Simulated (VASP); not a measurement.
Crystal: YScO3.

```
Y Sc O
1.0
     3.59059    0.00000    0.00000
    -1.79529    3.10954    0.00000
     0.00000    0.00000   12.44424
Y Sc O
2 2 6
Cartesian
  0.0000 0.0000 6.2221
  0.0000 0.0000 0.0000
  1.7953 1.0365 9.3332
  0.0000 2.0730 3.1111
  1.7953 1.0365 7.2561
  1.7953 1.0365 11.4102
  0.0000 0.0000 9.3332
  0.0000 0.0000 3.1111
  0.0000 2.0730 5.1881
  0.0000 2.0730 1.0340
```

The cell comes from a database or a generator and needn't be the stable form of this composition.

- Program: VASP 6.6.1
- Task: relaxation of cell and atoms
- Functional: PBEsol
- Potentials or basis: VASP PAW PBE potentials, release 64 (Y_sv, Sc_sv, O)
- Cutoff: 600 eV
- k mesh: 6 × 6 × 2
- Occupations: gaussian, width 0.02 eV
- Spin: no spin polarisation

At the start: pressure -6.3 GPa; volume 13.89 Å³/atom.

Problem. Where does the relaxation end?

Solution. Over 10 steps the energy falls by 12.5 meV/atom and the volume is 13.30 Å³/atom (-4.2 %); space group P6_3/mmc (No. 194, to 0.05 Å).

The path:
| step | energy change (eV) | largest force (eV/Å) | pressure (GPa) | volume (Å³) |
| --- | --- | --- | --- | --- |
| 1 | 0.0000 | 0.1749 | -6.35 | 138.94 |
| 2 | -0.0181 | 0.0284 | 6.82 | 128.16 |
| 3 | -0.1209 | 0.1083 | 0.00 | 133.18 |
| 4 | -0.1208 | 0.1067 | 0.14 | 133.06 |
| 5 | -0.1236 | 0.0360 | 0.11 | 133.04 |
| 6 | -0.1247 | 0.0527 | 0.08 | 133.01 |
| 7 | -0.1250 | 0.0197 | -0.12 | 133.13 |
| 8 | -0.1251 | 0.0072 | -0.05 | 133.09 |
| 9 | -0.1251 | 0.0021 | 0.05 | 133.01 |
| 10 | -0.1251 | 0.0021 | 0.00 | 133.05 |

Final structure:
```
Y Sc O
1.0
     3.54899    0.00000    0.00000
    -1.77449    3.07351    0.00000
     0.00000    0.00000   12.19732
Y Sc O
2 2 6
Direct
  0.00000 0.00000 0.50000
  0.00000 0.00000 0.00000
  0.66667 0.33333 0.75000
  0.33333 0.66667 0.25000
  0.66667 0.33333 0.58191
  0.66667 0.33333 0.91809
  0.00000 0.00000 0.75000
  0.00000 0.00000 0.25000
  0.33333 0.66667 0.41809
  0.33333 0.66667 0.08191
```

Caveat: the PAW data sets were made with another functional, which shifts forces and pressure a little.

Timing: the PBEsol cell relaxation behind this (10 atoms in its input) took 10 min of wall time on one MPI rank of Intel Xeon 6975P-C (Granite Rapids). Command: `mpirun -np 1 vasp_std > vasp.out`. The host was shared with other jobs, which can slow a run.
